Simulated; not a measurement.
# GaN (F-43m): notebook

Aim: see how the results for GaN move with the level of theory and the settings. Levels: PBE, LDA. Tasks: band structure.

Program: an electronic-structure code. These are calculated values, not measurements. Logs are shortened: lines on timing, memory, paths and dates and some standing lists are left out, and cuts for length are marked.

**The experiment to reproduce.**

A printed reference work, textbook reports, for a bulk crystal of GaN at 0 K: band gap 3.299 eV (direct).

The results are compared with them further down.

### Step 1. The crystal as given

Symmetry: F-43m, No. 216, cubic system. The conventional cell has a = 4.507 Å, b = 4.507 Å, c = 4.507 Å, α = 90.00°, β = 90.00°, γ = 90.00°. Ga (site symmetry -43m) is surrounded by 4 N at 1.95 Å. Around N (site symmetry -43m) lie 4 Ga at 1.95 Å.

The cell is a database's computed one.

### Step 2. Band structure, PBE

The input, input.yaml:

```yaml
crystal:
  lattice:
    - [0.0, 2.2535006075, 2.2535006075]
    - [2.2535006075, 0.0, 2.2535006075]
    - [2.2535006075, 2.2535006075, 0.0]
  atoms:
    - { symbol: Ga, position: [0.0, 0.0, 0.0] }
    - { symbol: "N", position: [0.25, 0.25, 0.25] }
hamiltonian:
  xc: pbe
  pseudopotentials: { kind: paw }
kpoints:
  mp_grid: { grid: [10, 10, 10] }
  band_path:
    path:
      - [[0.0, 0.0, 0.0], [0.5, 0.0, 0.5], [0.5, 0.25, 0.75], [0.375, 0.375, 0.75], [0.0, 0.0, 0.0], [0.5, 0.5, 0.5], [0.625, 0.25, 0.625], [0.5, 0.25, 0.75], [0.5, 0.5, 0.5], [0.375, 0.375, 0.75]]
      - [[0.625, 0.25, 0.625], [0.5, 0.0, 0.5]]
    npoints: 14
scf:
  occupations: { method: fermi_dirac, width: 0.05 }
  n_extra_bands: 6
output:
  forces: true
  stress: true
  eigenvalues: true
  fatbands: false
```

Potentials or basis: built-in PAW.

The run is started by

```
$ dft run input.yaml --threads 2 --pin off --max-ram 5632MiB --backend cpu --events-out ev --progress --plain --runs-dir out
```

What it wrote:

```text
Warning: RAYON_NUM_THREADS=2 ignored (pool sized by the plan → 2); use --threads N
scf.n_extra_bands = 6 over 9 filled bands (N_el = 18.0): the run solves 15 bands
Engine: dft, x86_64-unknown-linux-gnu
Pseudopotentials: kind: paw
Pseudopotential: Ga, paw, valence charge 13, recommended cutoff 420 eV (normal), Ga.paw
Pseudopotential: N, paw, valence charge 5, recommended cutoff 420 eV (normal), N.paw
Functional definition: PBE
  parameter kappa = 0.804
  parameter beta = 0.06672455060314922
  exchange = pbe_x(kappa = kappa, mu = beta*pi^2/3)
  correlation = pbe_c(beta = beta)
Crystal: 2 atoms, lattice volume = 22.888 Å³
Basis set: ecut = 420 eV, 459 PW (Γ), exchange–correlation on 48×48×48 points (8 copies of the dense FFT grid, shifted against one another)
Bands: 15, of which v1, the nominal top of the filled ones, is band 9 counted from 1 (8 counted from 0)
Symmetry: 24 space group operations
Space group: F-43m (ITA 216), of the structure as read, at distance tolerance 2.8e-5 Å
k-points: 47 of 1000 (time reversal used)
Non-local potential: Ga, projectors of the file, l = 0: 2, l = 1: 2, l = 2: 3, l = 3: 1
Non-local potential: N, projectors of the file, l = 0: 2, l = 1: 2, l = 2: 1
PAW form: soft (Blöchl's): semilocal exchange-correlation on the pseudo side does not see the compensation charge
PAW one-centre angular grid: Ga, 590 points (default); XC on 64 Gauss nodes
PAW one-centre angular grid: N, 110 points (default); XC on 64 Gauss nodes
Initial density: superposition of atomic densities (neutral atoms: chi_scale 0, normalization atom), corrected by the library's trained network
Initial wavefunctions: pseudopotential atomic-orbital guess
Functional: x = pbe(κ = 0.804, μ = 0.2195149727645171), c = pbe(β = 0.06672455060314922)
SCF iter   1: F=—  HF=-4167.897834 eV  |F-HF|=—  |Δ(HF+E_count)|=         —  Δρ=6.26e-4  dr2=3.06e-5  ethr=1.77e-3  ⟨swp⟩=5.0  Hψ=3517  notcnv=0  defer=12
preconditioner: auto → none  [insulator: Δε(μ)=1.714 eV  Ē_g=21.518 eV  σ=0.050 eV  W_gap=1.00  n_scr=8 (ndim 8)  ℏωp=32.9 eV  f_vac=0.001  D(μ)=0.00/eV (n_scr^D=0)  ε∞_Penn≈3.3]
SCF iter   2: F=—  HF=-4167.898092 eV  |F-HF|=—  |Δ(HF+E_count)|=   2.58e-4  Δρ=3.37e-4  dr2=8.92e-6  ethr=1.70e-7  ⟨swp⟩=2.6  Hψ=1556  notcnv=0  defer=21
SCF iter   3: F=—  HF=-4167.898135 eV  |F-HF|=—  |Δ(HF+E_count)|=   4.29e-5  Δρ=1.27e-4  dr2=1.24e-6  ethr=4.96e-8  ⟨swp⟩=2.0  Hψ=1025  notcnv=0  defer=21
SCF iter   4: F=—  HF=-4167.898142 eV  |F-HF|=—  |Δ(HF+E_count)|=   6.95e-6  Δρ=2.43e-5  dr2=1.00e-7  ethr=6.90e-9  ⟨swp⟩=2.0  Hψ=1061  notcnv=0  defer=21
iter 5 did not close the SCF: its close was put off for the readings that it lacked (scf_convergence_deferred on its scf_iter line)
SCF iter   5: F=-4167.898142 eV  HF=-4167.898142 eV  |F-HF|=5.95e-9  |Δ(HF+E_count)|=   1.15e-8  Δρ=9.71e-6  dr2=8.86e-9  ethr=5.56e-10  ⟨swp⟩=2.0  Hψ=1061  notcnv=0  defer=21
SCF iter   6: F=-4167.898142 eV  HF=-4167.898142 eV  |F-HF|=3.00e-11  |Δ(HF+E_count)|=   9.06e-9  Δρ=1.84e-6  dr2=3.39e-10  ethr=4.92e-11  ⟨swp⟩=4.4  Hψ=2722  notcnv=0
SCF 1 converged in 6 iterations: F = -4167.898142 eV  dr2 = 3.39e-10
NSCF: frozen V_eff on 142 k-points
SCF converged after 6 iterations
Free energy (F): -4167.898142 eV
Harris-Foulkes:  -4167.898142 eV  (|F-HF|=3.00e-11)
Internal energy: -4167.898142 eV  (E = F + TS)
E sigma→0 (E₀):  -4167.898142 eV
Fermi energy:    10.552875 eV
--- Per-component energies (eV) ---
  E_band       = -5.647251
  E_kinetic    = 247.130756
  E_local      = -1949.939428  (includes V_loc(G=0)·N_el)
  E_nonlocal   = 474.306660
  E_hartree    = 897.107941
  E_xc         = -128.820137
  E_vxc        = -134.163832  (∫ρ·V_xc dr)
  E_paw        = -2120.249119  (= ΣΔE_a)
  E_vpaw       = -437.196919  (= ΣTr[D̂ρ^β])
  E_aug_tail   = 0.000139  (compensation charges beyond the density's cutoff)
  E_ewald      = -1587.434954
  E_smearing   = -0.000000  (= −TS)
  E_closure    = -0.000000  (closes the sum)
  Σ components = -4167.898142   (vs F -4167.898142, Δ=0.00e0)
--- Forces (eV/Å), atoms counted from 1 ---
  atom   1  Ga     0.00000000    -0.00000000     0.00000000
  atom   2  N     -0.00000000     0.00000000     0.00000000
  max |Σ_I F_I| component: 3.70e-17 eV/Å
--- Stress (GPa, compression-positive) ---
        5.026864      -0.000000      -0.000000
       -0.000000       5.026864       0.000000
       -0.000000       0.000000       5.026864
  P = ⅓ Tr σ = 5.0269 GPa (50.269 kbar)
--- Band table (eV; the first three rows and the last of 47) ---
  k-point 0: bands = ["-6.2813", "-3.8373", "-3.8373", "-3.8373", "-3.5203", "-3.5203", "9.6498", "9.6498", "9.6498", "11.3668", "19.9613", "19.9613", "19.9613", "27.2490", "28.4268"]
  k-point 1: bands = ["-6.1723", "-3.8238", "-3.8238", "-3.7975", "-3.5216", "-3.5216", "8.5499", "9.5440", "9.5440", "12.2259", "19.4633", "20.1242", "20.1242", "27.1053", "27.1053"]
  k-point 2: bands = ["-5.8994", "-3.7925", "-3.7925", "-3.6314", "-3.5204", "-3.5204", "6.7404", "9.2814", "9.2814", "13.3060", "18.6829", "20.3847", "20.3847", "26.0569", "26.3479"]
  k-point 46: bands = ["-5.2274", "-3.6972", "-3.6533", "-3.5229", "-3.4936", "-1.5720", "3.9009", "6.0621", "6.0913", "15.4783", "17.8458", "20.3681", "20.8404", "24.6784", "29.4170"]
```

It took 3 s on 2 threads of Intel Xeon at 2.50GHz (Skylake/Cascade Lake), shared host; peak memory 0.32 GiB.

What came out:

| Property | Result |
| --- | --- |
| Free energy | -4167.8981 eV |
| Pressure | 5.0 GPa |
| Band gap on the k mesh | 1.72 eV, direct |
| Band gap along the path | 1.72 eV, direct |

Levels at the corners of the path, in eV from the valence-band top:
| point | band 6 | band 7 | band 8 | band 9 | band 10 | band 11 | band 12 | band 13 |
| --- | --- | --- | --- | --- | --- | --- | --- | --- |
| Γ | -13.17 | 0.00 | 0.00 | 0.00 | 1.72 | 10.31 | 10.31 | 10.31 |
| X | -11.48 | -6.12 | -2.70 | -2.70 | 3.35 | 6.67 | 11.70 | 13.95 |
| W | -11.20 | -5.69 | -3.69 | -3.64 | 6.22 | 8.38 | 10.26 | 11.11 |
| K | -11.32 | -5.86 | -4.25 | -2.17 | 5.00 | 7.86 | 11.06 | 12.83 |
| Γ | -13.17 | 0.00 | 0.00 | 0.00 | 1.72 | 10.31 | 10.31 | 10.31 |
| L | -11.91 | -7.03 | -0.97 | -0.97 | 4.64 | 8.72 | 10.36 | 10.36 |
| U | -11.32 | -5.86 | -4.25 | -2.17 | 5.00 | 7.86 | 11.06 | 12.83 |
| W | -11.20 | -5.69 | -3.69 | -3.64 | 6.22 | 8.38 | 10.26 | 11.11 |
| L | -11.91 | -7.03 | -0.97 | -0.97 | 4.64 | 8.72 | 10.36 | 10.36 |
| K | -11.32 | -5.86 | -4.25 | -2.17 | 5.00 | 7.86 | 11.06 | 12.83 |
| U | -11.32 | -5.86 | -4.25 | -2.17 | 5.00 | 7.86 | 11.06 | 12.83 |
| X | -11.48 | -6.12 | -2.70 | -2.70 | 3.35 | 6.67 | 11.70 | 13.95 |

Caveat: the pressure holds a Pulay correction of +0.5 GPa for the finite cutoff.

### Step 3. Band structure, PBE, spin-orbit coupling, no magnetisation

Edit input.yaml of step 2 so:

```diff
@@ -10,5 +10,8 @@
   xc: pbe
-  pseudopotentials: { kind: paw }
+  pseudopotentials: { kind: paw_fr }
+magnetization:
+  noncollinear: true
+  spin_orbit: true
 kpoints:
-  mp_grid: { grid: [10, 10, 10] }
+  mp_grid: { grid: [7, 7, 7] }
   band_path:
```

Potentials or basis: built-in PAW.

The run is started by

```
$ dft run input.yaml --threads 2 --pin off --max-ram 5632MiB --backend cpu --events-out ev --progress --plain --runs-dir out
```

It took 8 s on 2 threads of Intel Xeon at 2.50GHz (Skylake/Cascade Lake), shared host; peak memory 0.38 GiB.

The run converged. Its results:

| Property | Result |
| --- | --- |
| Free energy | -4167.9776 eV |
| Pressure | 5.0 GPa |
| Band gap on the k mesh | 1.71 eV, direct |
| Band gap along the path | 1.71 eV, direct |

Levels at the corners of the path, in eV from the valence-band top:
```csv
point,band 14,band 15,band 16,band 17,band 18,band 19,band 20,band 21,band 22,band 23
Γ,-0.01,0.00,0.00,0.00,0.00,1.71,1.71,10.09,10.09,10.41
X,-6.13,-2.73,-2.73,-2.68,-2.68,3.35,3.35,6.66,6.66,11.69
W,-5.70,-3.72,-3.70,-3.65,-3.61,6.21,6.22,8.38,8.39,10.19
K,-5.86,-4.28,-4.23,-2.18,-2.17,4.99,4.99,7.86,7.86,11.04
Γ,-0.01,0.00,0.00,0.00,0.00,1.71,1.71,10.09,10.09,10.41
L,-7.04,-0.98,-0.98,-0.96,-0.96,4.63,4.63,8.72,8.72,10.29
U,-5.86,-4.28,-4.23,-2.18,-2.17,4.99,4.99,7.86,7.86,11.04
W,-5.70,-3.72,-3.70,-3.65,-3.61,6.21,6.22,8.38,8.39,10.19
L,-7.04,-0.98,-0.98,-0.96,-0.96,4.63,4.63,8.72,8.72,10.29
K,-5.86,-4.28,-4.23,-2.18,-2.17,4.99,4.99,7.86,7.86,11.04
U,-5.86,-4.28,-4.23,-2.18,-2.17,4.99,4.99,7.86,7.86,11.04
X,-6.13,-2.73,-2.73,-2.68,-2.68,3.35,3.35,6.66,6.66,11.69
```

Caveat: the pressure holds a Pulay correction of +0.5 GPa for the finite cutoff.

### Step 4. Band structure, LDA

Edit input.yaml of step 3 so:

```diff
@@ -9,9 +9,6 @@
 hamiltonian:
-  xc: pbe
-  pseudopotentials: { kind: paw_fr }
-magnetization:
-  noncollinear: true
-  spin_orbit: true
+  xc: lda
+  pseudopotentials: { kind: paw }
 kpoints:
-  mp_grid: { grid: [7, 7, 7] }
+  mp_grid: { grid: [10, 10, 10] }
   band_path:
@@ -28,2 +25,2 @@
   eigenvalues: true
-  fatbands: false
+  fatbands: true
```

Potentials or basis: built-in PAW.

The run is started by

```
$ dft run input.yaml --threads 2 --pin off --max-ram 5632MiB --backend cpu --events-out ev --progress --plain --runs-dir out
```

What it wrote:

```text
Warning: RAYON_NUM_THREADS=2 ignored (pool sized by the plan → 2); use --threads N
scf.n_extra_bands = 6 over 9 filled bands (N_el = 18.0): the run solves 15 bands
Engine: dft, x86_64-unknown-linux-gnu
Pseudopotentials: kind: paw
Pseudopotential: Ga, paw, valence charge 13, recommended cutoff 420 eV (normal), Ga.paw
Pseudopotential: N, paw, valence charge 5, recommended cutoff 420 eV (normal), N.paw
Functional definition: SPW92
  exchange = slater_x
  correlation = pw_c
Crystal: 2 atoms, lattice volume = 22.888 Å³
Basis set: ecut = 420 eV, 459 PW (Γ)
Bands: 15, of which v1, the nominal top of the filled ones, is band 9 counted from 1 (8 counted from 0)
Symmetry: 24 space group operations
Space group: F-43m (ITA 216), of the structure as read, at distance tolerance 2.8e-5 Å
k-points: 47 of 1000 (time reversal used)
Non-local potential: Ga, projectors of the file, l = 0: 2, l = 1: 2, l = 2: 3, l = 3: 1
Non-local potential: N, projectors of the file, l = 0: 2, l = 1: 2, l = 2: 1
PAW form: soft (Blöchl's): semilocal exchange-correlation on the pseudo side does not see the compensation charge
PAW frozen core: Ga, regenerated for the run's functional, and the local potential with it (the file was generated under x = pbe(κ = 0.804, μ = 0.2195149727645171), c = pbe(β = 0.06672455060314922))
PAW frozen core: N, regenerated for the run's functional, and the local potential with it (the file was generated under x = pbe(κ = 0.804, μ = 0.2195149727645171), c = pbe(β = 0.06672455060314922))
PAW one-centre angular grid: Ga, 590 points (default); XC on 64 Gauss nodes
PAW one-centre angular grid: N, 110 points (default); XC on 64 Gauss nodes
Initial density: superposition of atomic densities (neutral atoms: chi_scale 0, normalization atom), corrected by the library's trained network
Initial wavefunctions: pseudopotential atomic-orbital guess
[... 9 lines left out ...]
NSCF: frozen V_eff on 142 k-points
SCF converged after 6 iterations
Free energy (F): -4082.067114 eV
Harris-Foulkes:  -4082.067114 eV  (|F-HF|=4.75e-10)
Internal energy: -4082.067114 eV  (E = F + TS)
E sigma→0 (E₀):  -4082.067114 eV
Fermi energy:    10.190112 eV
--- Per-component energies (eV) ---
  E_band       = -13.126123
  E_kinetic    = 246.491937
  E_local      = -1953.273845  (includes V_loc(G=0)·N_el)
  E_nonlocal   = 477.479949
  E_hartree    = 895.543978
  E_xc         = -127.673365
  E_vxc        = -133.992797  (∫ρ·V_xc dr)
  E_paw        = -2035.009458  (= ΣΔE_a)
  E_vpaw       = -440.919343  (= ΣTr[D̂ρ^β])
  E_aug_tail   = 0.000119  (compensation charges beyond the density's cutoff)
  E_ewald      = -1587.434954
  E_core_change = 1.808524  (= ΣΔE_core)
  E_smearing   = -0.000000  (= −TS)
  E_closure    = 0.000000  (closes the sum)
  Σ components = -4082.067114   (vs F -4082.067114, Δ=0.00e0)
--- Forces (eV/Å), atoms counted from 1 ---
  atom   1  Ga     0.00000000    -0.00000000    -0.00000000
  atom   2  N     -0.00000000     0.00000000    -0.00000000
  max |Σ_I F_I| component: 9.25e-17 eV/Å
--- Stress (GPa, compression-positive) ---
       -6.485318      -0.000000      -0.000000
       -0.000000      -6.485318       0.000000
       -0.000000       0.000000      -6.485318
  P = ⅓ Tr σ = -6.4853 GPa (-64.853 kbar)
--- Band table (eV; the first three rows and the last of 47) ---
  k-point 0: bands = ["-6.5262", "-4.3061", "-4.3061", "-4.3061", "-3.9908", "-3.9908", "9.2798", "9.2798", "9.2798", "11.0121", "19.3981", "19.3981", "19.3981", "26.5697", "27.9015"]
  k-point 1: bands = ["-6.4160", "-4.2925", "-4.2925", "-4.2644", "-3.9921", "-3.9921", "8.1860", "9.1724", "9.1724", "11.8525", "18.8983", "19.5617", "19.5617", "26.5816", "26.6215"]
  k-point 2: bands = ["-6.1452", "-4.2613", "-4.2613", "-4.0865", "-3.9910", "-3.9910", "6.3673", "8.9060", "8.9060", "12.9034", "18.1283", "19.8277", "19.8277", "25.4935", "25.8653"]
  k-point 46: bands = ["-5.5425", "-4.1683", "-4.1237", "-3.9929", "-3.9640", "-1.8489", "3.4438", "5.6458", "5.6716", "15.0113", "17.3114", "19.8734", "20.2713", "24.0910", "28.8827"]
```

bands.tsv:

```text
# k_distance	band_0	band_1	band_2	band_3	band_4	band_5	band_6	band_7	band_8	band_9	band_10	band_11	band_12	band_13	band_14
# fermi_ev = 10.190112
[... 156 lines left out ...]
8.808143	-15.738518	-14.409742	-14.204664	-14.199220	-14.108528	-12.272692	-7.088887	-3.884866	-3.594439	2.568521	5.724810	10.545230	12.698866	12.720997	20.860412
8.843349	-15.738733	-14.412023	-14.200698	-14.197472	-14.106890	-12.284693	-7.102790	-3.782407	-3.614759	2.476614	5.656775	10.563483	12.755051	12.769463	20.790267
8.878555	-15.738925	-14.413709	-14.197715	-14.196222	-14.105704	-12.293609	-7.112876	-3.705387	-3.629354	2.407215	5.607382	10.576551	12.797420	12.804661	20.738086
8.913761	-15.739047	-14.414728	-14.195862	-14.195472	-14.104986	-12.299094	-7.118828	-3.657488	-3.638137	2.363955	5.577617	10.584612	12.823855	12.826028	20.705924
8.948967	-15.739086	-14.415076	-14.195222	-14.195222	-14.104745	-12.300942	-7.120856	-3.641069	-3.641069	2.349257	5.567626	10.587403	12.833193	12.833193	20.695090
```

It took 3.4 s on 2 threads of Intel Xeon at 2.50GHz (Skylake/Cascade Lake), shared host; peak memory 0.31 GiB.

Results:

| Quantity | Value |
| --- | --- |
| Free energy | -4082.0671 eV |
| Pressure | -6.5 GPa |
| Band gap on the k mesh | 1.73 eV, direct |
| Band gap along the path | 1.73 eV, direct |

Levels at the corners of the path, in eV from the valence-band top:
| point | band 7 | band 8 | band 9 | band 10 | band 11 | band 12 |
| --- | --- | --- | --- | --- | --- | --- |
| Γ | 0.00 | 0.00 | 0.00 | 1.73 | 10.12 | 10.12 |
| X | -6.21 | -2.73 | -2.73 | 3.26 | 6.48 | 11.50 |
| W | -5.78 | -3.74 | -3.69 | 6.12 | 8.22 | 10.15 |
| K | -5.95 | -4.31 | -2.20 | 4.89 | 7.71 | 10.88 |
| Γ | 0.00 | 0.00 | 0.00 | 1.73 | 10.12 | 10.12 |
| L | -7.12 | -0.98 | -0.98 | 4.53 | 8.60 | 10.20 |
| U | -5.95 | -4.31 | -2.20 | 4.89 | 7.71 | 10.88 |
| W | -5.78 | -3.74 | -3.69 | 6.12 | 8.22 | 10.15 |
| L | -7.12 | -0.98 | -0.98 | 4.53 | 8.60 | 10.20 |
| K | -5.95 | -4.31 | -2.20 | 4.89 | 7.71 | 10.88 |
| U | -5.95 | -4.31 | -2.20 | 4.89 | 7.71 | 10.88 |
| X | -6.21 | -2.73 | -2.73 | 3.26 | 6.48 | 11.50 |

Caveat: the pressure holds a Pulay correction of +0.6 GPa for the finite cutoff; the PAW data sets come from PBE, with cores solved anew for the run's functional, which leaves a small shift of forces and pressure.

### Step 5. The runs side by side

| level | spin | k mesh | gap on the mesh (eV) | pressure (GPa) |
| --- | --- | --- | --- | --- |
| PBE | off | 10 × 10 × 10 | 1.72 | 5.0 |
| PBE | SOC, no magnetisation | 7 × 7 × 7 | 1.71 | 5.0 |
| LDA | off | 10 × 10 × 10 | 1.73 | -6.5 |

Alike in all rows: task band structure; potentials or basis built-in PAW; cell as given; cutoff (eV) 420; smearing fermi-dirac 0.05 eV.

The pressure there spans -6.5 GPa (LDA) to 5.0 GPa (PBE); a positive pressure means that this level wants a larger cell, a negative one a smaller.

Caveats: the PAW data sets come from PBE, with cores solved anew for the run's functional, which leaves a small shift of forces and pressure (some runs).

Absolute energies hang on the potentials; compare differences alone.

### Step 6. Against experiment

Step 2. Measured gap of GaN: 3.299 eV (direct; 0 K; a printed reference work, textbook). This calculation gives 1.72 eV (-1.58 eV). Spin-orbit coupling on Ga is left out. The value is that of PBE, without temperature or zero-point motion. Semilocal functionals fall short of measured gaps as a rule. The cell is a database's relaxed one, not the measured one, which moves gaps too.

Step 3. Measured gap of GaN: 3.299 eV (direct; 0 K; a printed reference work, textbook). This calculation gives 1.71 eV (-1.59 eV). The value is that of PBE, without temperature or zero-point motion. Semilocal functionals fall short of measured gaps as a rule. The cell is a database's relaxed one, not the measured one, which moves gaps too.

Step 4. Measured gap of GaN: 3.299 eV (direct; 0 K; a printed reference work, textbook). This calculation gives 1.73 eV (-1.57 eV). Spin-orbit coupling on Ga is left out. The value is that of LDA, without temperature or zero-point motion. Semilocal functionals fall short of measured gaps as a rule. The cell is a database's relaxed one, not the measured one, which moves gaps too.
